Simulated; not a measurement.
**LiGaO2: a fit and a missing row**

LiGaO2, R-3m, a = 2.908 Å, c = 14.409 Å. The structure is a COD entry; whether it is the stable form wasn't checked. The program: r2SCAN, PAW, 500 eV, Γ-centred 9×9×9 mesh on 4 atoms, Gaussian smearing 0.02 eV; no spin polarisation. Shape and atoms are relaxed at each volume; pressure is positive in compression.

| V (Å³/atom) | P (GPa) |
| --- | --- |
| 8.265 | 9.56 |
| 8.529 | 4.37 |
| 8.792 | -0.01 |
| 9.056 | -3.75 |
| 9.320 | ? |

Take V0 = 8.792 Å³/atom, count pressures from its P0 = -0.01 GPa, fit the third-order Birch–Murnaghan form to the other rows, and predict the missing pressure.

With the Eulerian strain f = ½[(V0/V)^(2/3) − 1] and y = (P − P0)/[3f(1 + 2f)^(5/2)], the form is the line y = B0 + 1.5 B0 (B0′ − 4) f. Rows (f, y): 0.02103, 136.8; 0.01023, 135.7; -0.00977, 134.1. Means f = 0.007163, y = 135.53; Σ(Δf)² = 0.0004884, ΣΔfΔy = 0.04235; the slope is their ratio. y = 134.9 + 86.70 f GPa, so B0 = 134.9 GPa and B0′ = 4 + 2 × (86.70)/(3 × 134.9) = 4.43. At V = 9.320, f = -0.01907, y = 133.25 and P = -6.93 GPa. The run gave -6.94 GPa, so the fit is 0.01 GPa too high, within twice the rms miss on the fitted rows (0.005 GPa). The form still works here, 33 % of the fitted range beyond its end.

Cost: 5 runs of about 2.4 core-minutes in all, on Arm Neoverse V2 (shared hosts).